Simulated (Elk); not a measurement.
**Doping Li₂Se through the nuclear charge of Li**

In a virtual crystal each site holds one averaged atom with a fractional nuclear charge, a model of a random alloy or of doping without local disorder.

The cell is held:

```
cell (Å)
  0.0000 3.0025 3.0025
  3.0025 0.0000 3.0025
  3.0025 3.0025 0.0000
atom  nuclear charge  fractional position
  1  3.00  0.2500 0.2500 0.2500
  2  3.00  0.7500 0.7500 0.7500
  3  34.00  0.0000 0.0000 0.0000
```

The cell is entry 9009061 of the Crystallography Open Database, unrelaxed.

Level of theory: DFT with LDA, scalar-relativistic, in Elk 11.2.3 (with local patches); a Γ-centred 9×9×9 k mesh, Fermi–Dirac smearing of 0.054 eV, R·Kmax = 7.5, lmax = 8, sphere radii Li 1.98, Se 2.64 bohr, no spin polarisation. all-electron APW+lo with Dirac cores.

Elk's basis wasn't converged run by run; on seven test crystals its gaps without spin–orbit coupling lay within 0.04 eV of a second all-electron code.

Atoms 1, 2 change charge, and the electrons follow. A fractional atom takes the basis of the next heavier element. The Se 3p3/2 level counts as depth below the Fermi level (valence top where gapped). N(EF) comes from the interpolated density of states, gaps from the mesh and a band path.

```tsv
charges	gap (eV)	N(EF), interpolated DOS (states/eV/atom)	sphere electrons − Z, atom 1	interstitial electrons	Se 3p3/2 (eV)
2.80 (He–Li)	0.00	0.62	-0.621	2.096	143.11
2.90 (He–Li)	0.00	0.39	-0.697	?	143.07
3.00 (Li)	2.82	0	-0.772	2.294	143.17
host + -0.20 e on a uniform background	0.00	0.38	-0.783	2.202	143.08
```

(1) Give the missing entry: row "2.90 (He–Li)", column "interstitial electrons".

## Answers

(1) 2.195.

Timing: 4 timed runs behind this (inputs of 3 atoms) needed 23 to 24 s of wall time each, on one thread of Intel Xeon Platinum 8488C (Sapphire Rapids). Launch command: `OMP_NUM_THREADS=1 elk`. The machines were shared, so the times are rough.
